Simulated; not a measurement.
Input and command of a plane-wave DFT calculation:

```yaml
crystal:
  lattice:
    - [3.9599420581, 0.0, 0.0]
    - [0.0, 3.9599420581, 0.0]
    - [0.0, 0.0, 3.9599420581]
  atoms:
    - { symbol: Sc, position: [0.0, 0.0, 0.0] }
    - { symbol: Pt, position: [0.0, 0.5, 0.5] }
    - { symbol: Pt, position: [0.5, 0.0, 0.5] }
    - { symbol: Pt, position: [0.5, 0.5, 0.0] }
basis:
  ecutwfc: 500
kpoints:
  mp_grid: { grid: [10, 10, 10] }
hamiltonian:
  xc: r2scan
scf:
  occupations: { method: gaussian, width: 0.1 }
output:
  forces: true
  stress: true
  eigenvalues: true
relax:
  adjacent_minimum: "off"
  f_tol: 0.01
  max_steps: 60
  cell: { stress_tol: 0.1 }
```

```bash
dft run input.yaml --threads 1 --pin off --max-ram 2560MiB --backend cpu --events-out ev --progress --plain --runs-dir out
```

Processor: Arm Neoverse V1, 1 thread, on a host shared with other jobs.

Task: How long does it run, and how much memory does it take?

Result: About 81 s on 1 thread of Arm Neoverse V1 (shared host), peak memory 0.55 GiB. It solves 39 bands at 56 k points (the mesh reduced by symmetry) with about 1575 plane waves (on the last cell), in 34 SCF iterations over 5 ionic steps.
